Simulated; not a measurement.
The system is AsRu.

```xyz
8
Lattice="5.7315 0.0000 0.0000 0.0000 3.3428 0.0000 0.0000 0.0000 6.3687" Properties=species:S:1:pos:R:3 pbc="T T T"
Ru    0.0311    2.5071    1.3022
Ru    5.7004    0.8357    5.0665
Ru    2.8969    2.5071    1.8822
Ru    2.8346    0.8357    4.4865
As    4.6069    2.5071    3.6295
As    1.1246    0.8357    2.7391
As    1.7411    2.5071    5.9235
As    3.9904    0.8357    0.4452
```

The cell is a database's computed one.

* Program: an electronic-structure code
* Task: relaxation of cell and atoms
* Functional: PBEsol
* Potentials or basis: built-in PAW
* Cutoff: 420 eV (not typed: the program's choice for these potentials)
* k mesh: 5 × 8 × 4
* Occupations: fermi-dirac, width 0.05 eV
* Spin: no spin polarisation

At the start: volume 15.25 Å³/atom.

Q: How do energy, volume and symmetry change on relaxing?

A: It ends after 7 steps and the volume is 14.89 Å³/atom (-2.4 %); space group Pnma (No. 62, to 0.05 Å).

Step by step:
```tsv
step	energy change (eV)	largest force (eV/Å)	volume (Å³)
1	0.0000	0.1449	122.02
2	-0.0204	0.1952	117.57
3	-0.0453	0.1022	119.25
4	-0.0502	0.0712	119.26
5	-0.0513	0.0206	119.12
6	-0.0514	0.0011	119.12
7	-0.0507	0.0011	119.12
```

Final structure:
```
CELL_PARAMETERS angstrom
5.68698 0.00000 0.00000
0.00000 3.30514 0.00000
0.00000 0.00000 6.33752
ATOMIC_POSITIONS crystal
Ru 0.99787 0.75000 0.20264
Ru 0.00213 0.25000 0.79736
Ru 0.49787 0.75000 0.29736
Ru 0.50213 0.25000 0.70264
As 0.80447 0.75000 0.56820
As 0.19553 0.25000 0.43180
As 0.30447 0.75000 0.93180
As 0.69553 0.25000 0.06820
```

Caveat: the plane-wave basis is chosen anew once the cell has moved, so the energies of steps on either side of that aren't comparable; the PAW data sets come from PBE, with cores solved anew for the run's functional, which leaves a small shift of forces and pressure.

Timing: the PBEsol cell relaxation behind this (8 atoms in its input) took 43 s of wall time on 4 threads of Arm Neoverse V2, with a peak memory of 0.72 GiB. Launch command: `dft run input.yaml --threads 4 --pin off --max-ram 11264MiB --backend cpu --events-out ev --progress --plain --runs-dir out`. The host was shared, so the time is rough. The program was a development build.
